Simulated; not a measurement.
# TaRu: further runs on the relaxed cell

The task here is to estimate one member of a computed series from the others.

Computed with an electronic-structure code (DFT r2SCAN, scalar-relativistic, plane waves, PAW, unless a step's input says otherwise).

1 further run of the same task is left out (set aside as unsound or not needed).

## The starting structure

Symmetry: P4/mmm, No. 123, tetragonal system. The conventional cell has a = 3.043 Å, b = 3.043 Å, c = 3.394 Å, α = 90.00°, β = 90.00°, γ = 90.00°. Around Ta (site symmetry 4/mmm) lie 8 Ru at 2.74 Å and 4 Ta at 3.04 Å. Ru (site symmetry 4/mmm) has 8 Ta at 2.74 Å and 4 Ru at 3.04 Å as nearest neighbours.

Structure file:

```cif
data_structure
_symmetry_space_group_name_H-M 'P4/mmm'
_symmetry_Int_Tables_number 123
_cell_length_a 3.0434
_cell_length_b 3.0434
_cell_length_c 3.3936
_cell_angle_alpha 90.000
_cell_angle_beta 90.000
_cell_angle_gamma 90.000
_cell_volume 31.43
loop_
_atom_site_label
_atom_site_type_symbol
_atom_site_symmetry_multiplicity
_atom_site_Wyckoff_symbol
_atom_site_fract_x
_atom_site_fract_y
_atom_site_fract_z
_atom_site_occupancy
Ta1 Ta 1 d 0.50000 0.50000 0.50000 1
Ru1 Ru 1 a 0.00000 0.00000 0.00000 1
```

This cell was relaxed beforehand with the same method: volume 15.72 Å³/atom, gap on the mesh none (metal).

The first run:

File input.yaml:

```yaml
crystal:
  lattice:
    - [3.0433954991, 0.0, 0.0]
    - [0.0, 3.0433954991, 0.0]
    - [0.0, 0.0, 3.3936028351]
  atoms:
    - { symbol: Ta, position: [0.5, 0.5, 0.5] }
    - { symbol: Ru, position: [0.0, 0.0, 0.0] }
basis:
  ecutwfc: 500
kpoints:
  mp_grid: { grid: [14, 14, 12] }
  band_path:
    path:
      - [[0.0, 0.0, 0.0], [0.0, 0.5, 0.0], [0.5, 0.5, 0.0], [0.0, 0.0, 0.0], [0.0, 0.0, 0.5], [0.0, 0.5, 0.5], [0.5, 0.5, 0.5], [0.0, 0.0, 0.5]]
      - [[0.0, 0.5, 0.0], [0.0, 0.5, 0.5]]
      - [[0.5, 0.5, 0.0], [0.5, 0.5, 0.5]]
    npoints: 14
hamiltonian:
  xc: r2scan
scf:
  occupations: { method: gaussian, width: 0.1 }
  n_extra_bands: 6
output:
  forces: true
  stress: true
  eigenvalues: true
  populations: true
  dos: { projected: true, de: 0.02, nscf_kmesh: { grid: [21, 21, 18] } }
  bader: true
  write_density: true
  write_potential: true
  elf: true
  volumetric_format: npy
```

Run with:

```sh
$ dft run input.yaml --threads 1 --pin off --max-ram 2560MiB --backend cpu --events-out ev --progress --plain --runs-dir out
```

Steps of the session up to this table: Static run: bands, density of states and charges; The cell as listed, for comparison; Point at V/V0 = 0.97; Volume × 1.03; Point at V/V0 = 0.94; Point at V/V0 = 1.06; Volume × 0.91; Volume × 1.10; Volume × 0.88.

One table of the session follows, with a row left open; its other results are not shown here.

| volume (Å³/atom) | energy above the lowest point (meV/atom) | pressure (GPa) |
| --- | --- | --- |
| 13.830 | 238.2 | 45.24 |
| 14.302 | 126.3 | 31.13 |
| 14.773 | 52.9 | 19.08 |
| 15.245 | ? | ? |
| 15.716 | 0.0 | 0.00 |
| 16.188 | 11.5 | -7.48 |
| 16.659 | 43.3 | -13.86 |
| 17.288 | 112.2 | -20.93 |

Q: Estimate the row for volume (Å³/atom) = 15.245 from the others.

Worked estimate for «energy above the lowest point (meV/atom)». A straight line through the neighbours (14.773, 52.9) and (15.716, 0.0) gives 52.9 + (0.0 − 52.9) × (15.245 − 14.773) / (15.716 − 14.773) = 26.4; a parabola fitted to 4 rows on both sides gives 12.3.

**Answer.** energy above the lowest point (meV/atom): 12.4; pressure (GPa): 8.78. In «energy above the lowest point (meV/atom)» the line misses by +14.0 and the parabola by -0.1.

Wall times with 2 atoms in the input, where recorded: r2SCAN fixed-volume relaxation (7 runs), 36 to 82 s each on one thread of Arm Neoverse V2; r2SCAN single point (2 runs), 23 to 69 s each on one thread of Arm Neoverse V2; r2SCAN cell relaxation, 2.9 min on one thread of Arm Neoverse N1. The times give a sense of scale, and aren't a controlled comparison. The hosts were shared with other jobs. The program was a development build.
